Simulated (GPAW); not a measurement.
Runs of GPAW 26.7.0 on BeS. Symmetry: F-43m, No. 216, cubic system. The conventional cell has a = 4.850 Å, b = 4.850 Å, c = 4.850 Å, α = 90.00°, β = 90.00°, γ = 90.00°. Around S (site symmetry -43m) lie 4 Be at 2.10 Å. Be (site symmetry -43m) has 4 S at 2.10 Å as nearest neighbours. 

```tsv
task	level	potentials or basis	cell	eigensolver	optimizer	fmax	max steps	convergence	gap on the mesh (eV)	pressure (GPa)	relaxed volume (Å³/atom)
relaxation of cell and atoms	BLYP	PAW data sets generated in the run's folder for this functional, pw	relaxed	davidson	BFGS	0.02 eV/Å	60	density=1e-05 forces=0.0001	(a)	0.1	14.94
relaxation of cell and atoms	LDA	the program's PAW data sets (release 1.2.1) made for this functional, pw	relaxed	-	BFGS	0.02 eV/Å	60	density=1e-05 forces=0.0001	2.93	0.1	13.87
band structure	r2SCAN	GPAW PAW data sets (gpaw-data 1.2.1), pw	as given	-	-	-	-	-	3.66	2.0	-
relaxation of cell and atoms	PBEsol	PAW data sets generated in the run's folder for this functional, pw	relaxed	-	BFGS	0.02 eV/Å	60	density=1e-05 forces=0.0001	3.00	0.0	14.16
relaxation of cell and atoms	revPBE+D3(BJ)	the program's PAW data sets (release 1.2.1) made for this functional, pw	relaxed	-	BFGS	0.02 eV/Å	60	density=1e-05 forces=0.0001	3.19	0.1	13.77
relaxation of cell and atoms	RPBE	the program's PAW data sets (release 1.2.1) made for this functional, pw	relaxed	-	BFGS	0.02 eV/Å	60	density=1e-05 forces=0.0001	3.41	0.1	14.95
relaxation of cell and atoms	revPBE	the program's PAW data sets (release 1.2.1) made for this functional, pw	relaxed	-	BFGS	0.02 eV/Å	60	density=1e-05 forces=0.0001	3.37	0.1	14.87
relaxation of cell and atoms	revPBE+D4	the program's PAW data sets (release 1.2.1) made for this functional, pw	relaxed	-	BFGS	0.02 eV/Å	60	density=1e-05 forces=0.0001	3.22	0.0	(b)
```

Alike in all rows: no spin polarisation; k mesh 9 × 9 × 9; cutoff (eV) 800; smearing fermi-dirac 0.05 eV.

**Question.** Estimate the missing entries.

**Answer.** (a) 3.55; (b) 13.91.

Caveats: the real-space grid changes only in steps as the cell moves (some runs); an odd mesh through Γ misses points on the zone boundary, where band edges often lie (some runs); the PAW data sets were made with another functional, which shifts forces and pressure a little (some runs); the mesh misses the band edges, which the band path finds closer together (some runs).

Runs at the PBE level aren't shown here.

Cost: 8 timed runs behind this (inputs of 2 atoms) needed 34 to 99 s of wall time each (median 36 s), on one thread of Arm Neoverse V1. For example: LDA cell relaxation, 34 s; revPBE+D3(BJ) cell relaxation, 35 s; revPBE cell relaxation, 36 s; RPBE cell relaxation, 37 s; revPBE+D4 cell relaxation, 72 s; r2SCAN band structure, 99 s. The times give a sense of scale, and aren't a controlled comparison. The hosts were shared with other jobs.
